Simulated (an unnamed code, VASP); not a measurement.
# Te2Mo: VASP beside the unnamed code, part 2 of 2

Wanted: the spread between two codes on one cell, functional and k mesh. Of the first pair: The structure shown is the start of the unnamed-code relaxation below; VASP solves that cell, so the two are compared at the walk's first step.

VASP 6.6.1 and the unnamed code.

So far: The starting structure; the unnamed code: relaxation, PBE; VASP: single point, PBE, start cell, pair 1.

### Step 4. Side by side

Known differences besides the potentials themselves: the data sets hold 138 valence electrons in the unnamed code (on its default PAW (the set named soft_2) files) and 78 in VASP; the cutoff is 420 eV in the unnamed code and 400 eV in VASP. Total energies have different zeros and are not compared.

Forces (eV/Å; atoms numbered as in POSCAR):

```
atom       unnamed x, y, z          VASP x, y, z
 Te1   0.000, 0.000, 0.258   0.000, 0.000, 0.273
 Te2  0.000, 0.000, -0.182  0.000, 0.000, -0.198
 Te3   0.000, 0.000, 0.177   0.000, 0.000, 0.192
 Te4  0.000, 0.000, -0.177  0.000, 0.000, -0.192
 Te5   0.000, 0.000, 0.182   0.000, 0.000, 0.198
 Te6  0.000, 0.000, -0.258  0.000, 0.000, -0.273
 Mo7   0.000, 0.000, 0.057   0.000, 0.000, 0.057
 Mo8   0.000, 0.000, 0.000   0.000, 0.000, 0.000
 Mo9  0.000, 0.000, -0.057  0.000, 0.000, -0.057
```

The forces differ by 7.3 meV/Å r.m.s., which is 6.8 % of the r.m.s. force of 0.107 eV/Å (both taken over all components). Where the cell holds vacuum, a pressure given here is an average over it and none of the material.

### Step 5. The unnamed code: relaxation, PBE

This run makes the geometry at which the two programs are then compared.

The structure compared here is the end of the unnamed-code relaxation.

This is the run of step 2 again, met here at its other cell.

### Step 6. VASP: single point, PBE, cell relaxed in part, pair 2

The same cell, functional, mesh and smearing now go to VASP, with its own data sets.

Input file INCAR:

```
SYSTEM = Te2Mo
PREC = Accurate
ENCUT = 500
EDIFF = 1E-06
NELM = 120
ISMEAR = -1
SIGMA = 0.02
LREAL = .FALSE.
ALGO = Normal
GGA = PE
NBANDS = 48
LASPH = .TRUE.
LORBIT = 11
LWAVE = .FALSE.
LCHARG = .FALSE.
ISIF = 2
GGA_COMPAT = .FALSE.
EFERMI = MIDGAP
KPAR = 2
```

Input file POSCAR:

```
Te2Mo
1.0
    3.5561415561      0.0000000000      0.0000000000
   -1.7780707781      3.0797089271      0.0000000000
    0.0000000000      0.0000000000     33.5787888000
Te Mo
6 3
Direct
    0.6666666666      0.3333333334      0.7817941796
    0.6666666666      0.3333333334      0.6741146434
    0.3333333333      0.6666666667      0.5538543693
    0.3333333333      0.6666666667      0.4461456307
    0.6666666666      0.3333333334      0.3258853566
    0.6666666666      0.3333333334      0.2182058204
    0.3333333333      0.6666666667      0.7279724781
    0.6666666666      0.3333333334      0.5000000000
    0.3333333333      0.6666666667      0.2720275219
```

Input file KPOINTS:

```
Automatic mesh
0
Gamma
12 12 1
0 0 0
```

The projector-augmented-wave data sets are Te and Mo_sv (PBE family, release 64).

The run is started by

```sh
$ mpirun -np 2 vasp_std
```

Numbers of over 12 decimals in the logs are rounded to 6 here.

Output:

```text
[... set-up lines as in an earlier step ...]
 entering main loop
       N       E                     dE             d eps       ncg     rms          rms(c)
DAV:   1     0.551578031074E+03    0.55158E+03   -0.38806E+04  2384   0.133E+03
DAV:   2    -0.159119896262E+02   -0.56749E+03   -0.55039E+03  2280   0.296E+02
DAV:   3    -0.543981581203E+02   -0.38486E+02   -0.37538E+02  2288   0.649E+01
DAV:   4    -0.560790661080E+02   -0.16809E+01   -0.16648E+01  2696   0.125E+01
[...]
DAV:  23    -0.540996170435E+02   -0.17761E-04   -0.58714E-07  1384   0.153E-03    0.202E-03
DAV:  24    -0.540996209494E+02   -0.39058E-05   -0.11184E-07  1160   0.825E-04    0.974E-04
DAV:  25    -0.540996218659E+02   -0.91656E-06   -0.35963E-08  1040   0.465E-04
   1 F= -.54099622E+02 E0= -.54099622E+02  d E =-.326606E-12
```

Hardware: 2 MPI ranks of Intel Xeon Platinum 8375C at 2.90GHz (Ice Lake), shared host.

OUTCAR, selected parts (step 6):

```text
  Total       -0.0181464     -0.0181464      0.1159856      0.0000000      0.0000000      0.0000000
  in kB       -0.0790584     -0.0790584      0.5053135      0.0000000      0.0000000      0.0000000
  external PRESSURE =       0.1157323 kB  Pullay stress =       0.0000000 kB

 POSITION                                       TOTAL-FORCE (eV/Angst)
 -----------------------------------------------------------------------------------
      1.77807      1.02657     26.25170         0.000000     -0.000000      0.013654
      1.77807      1.02657     22.63595         0.000000     -0.000000     -0.013783
     -0.00000      2.05314     18.59776         0.000000     -0.000000      0.012140
     -0.00000      2.05314     14.98103         0.000000     -0.000000     -0.012140
      1.77807      1.02657     10.94284         0.000000     -0.000000      0.013783
      1.77807      1.02657      7.32709         0.000000     -0.000000     -0.013654
     -0.00000      2.05314     24.44443        -0.000000      0.000000      0.000146
      1.77807      1.02657     16.78939         0.000000      0.000000      0.000000
     -0.00000      2.05314      9.13435        -0.000000      0.000000     -0.000146
 -----------------------------------------------------------------------------------
    total drift:                                0.000002     -0.000001     -0.000000

  FREE ENERGIE OF THE ION-ELECTRON SYSTEM (eV)
  ---------------------------------------------------
  free  energy   TOTEN  =       -54.0996218659 eV

  energy  without entropy=      -54.0996218659  energy(sigma->0) =      -54.09962187

[... 1 part as in an earlier step ...]

[... 2 further parts left out ...]
[key lines of the parts left out:]
E-fermi :   3.5315
```

### Step 7. Comparison

What differs besides the data sets and the points named for the pairs above, as far as they apply: the data sets hold 138 valence electrons in the unnamed code (on its default PAW (the set named soft_2) files) and 78 in VASP; the cutoff is 420 eV in the unnamed code and 500 eV in VASP; the unnamed code's pressure holds a Pulay correction, VASP's none. Total energies have different zeros and are not compared.

Compared:

```
              quantity  unnamed  VASP  difference
        pressure (GPa)    0.00   0.01       -0.01
gap on the k mesh (eV)   1.046  1.045      +0.001
```

The largest component of a force difference here is 14 meV/Å. A gap on the mesh is an upper bound, since the band edges may lie between its points. Where the cell holds vacuum, a pressure given here is an average over it and none of the material.

### Step 8. What came out

```
r.m.s. force difference (single point, PBE, start cell, pair 1)                   : 7.3 meV/Å
difference in gap on the k mesh (single point, PBE, cell relaxed in part, pair 2) : 7.7e-4 eV
r.m.s. force difference (single point, PBE, cell relaxed in part, pair 2)         : 6.2 meV/Å
```

**Reading.** The r.m.s. force difference is 7.3 meV/Å (single point, PBE, start cell, pair 1), within the 12 meV/Å picked in this series as the mark of a large difference. The data sets hold unlike numbers of valence electrons (138 in the unnamed code and 78 in VASP), so part of the differences may come from the potentials. How closely two codes agree says nothing of how well the functional describes the real material.

[Lines on the potential files, build, host, timing and source positions are cut from VASP's logs without a mark.]

[Logs are printed without paths, hosts, clocks, repeated set-up lines and the standing remarks that a program may print on its own settings, such as how far it seeks lower states.]

[Hosts, paths, dates, database ids (printed as entryN), source tags and the programs' standing remarks are cut or masked in the printed files.]

[VASP runs that did not converge can be left out without a line of their own.]
